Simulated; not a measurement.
The system is CuO.

```
Cu O
1.0
    -2.34185    1.71130    0.00000
     0.85003    0.00000   -5.05787
    -2.34185   -5.13390    0.00000
Cu O
4 4
Direct
  0.24800 0.00060 0.24330
  0.74800 0.00060 0.74330
  0.99800 0.50060 0.49330
  0.49800 0.50060 0.99330
  0.70720 0.75060 0.28410
  0.20720 0.75060 0.78410
  0.78880 0.25060 0.20250
  0.30482 0.24579 0.75612
```

Base run:

* Program: an electronic-structure code
* Functional: r2SCAN
* Potentials or basis: built-in PAW
* Cutoff: 500 eV
* Density cutoff: 2000 eV
* k mesh: 9 × 5 × 5
* Occupations: fermi-dirac, width 0.05 eV
* Spin: no spin polarisation
* Hubbard terms: Cu d U = 5.3 eV

Its results: band gap on the k mesh none (metal or under the smearing width); pressure 4.3 GPa; largest force 2.670 eV/Å.

**Question.** The run is repeated on the same cell with these changes: functional from r2SCAN to PBEsol; cutoff from 500 eV to 420 eV; density cutoff from 2000 eV to 1680 eV. What comes out?

**Answer.** Band gap on the k mesh none (metal or under the smearing width); pressure 3.1 GPa; largest force 2.599 eV/Å.

Caveats: the run has no spin polarisation; U without spin polarisation on a metal has little footing; the PAW data sets come from PBE, with cores solved anew for the run's functional, which leaves a small shift of forces and pressure; forces of over 1 eV/Å show positions far from the minimum, so gaps and moduli don't describe the material at rest.

Not every run made on this cell is shown here.

Wall times with 8 atoms in the input: PBEsol+U band structure, 48 s; r2SCAN+U band structure, 94 s. They ran on 4 threads of Arm Neoverse V1. Launch command: `dft run input.yaml --threads 4 --pin off --max-ram 11264MiB --backend cpu --events-out ev --progress --plain --runs-dir out`. This isn't a like-for-like benchmark. The hosts were shared with other jobs. The program was a development build.
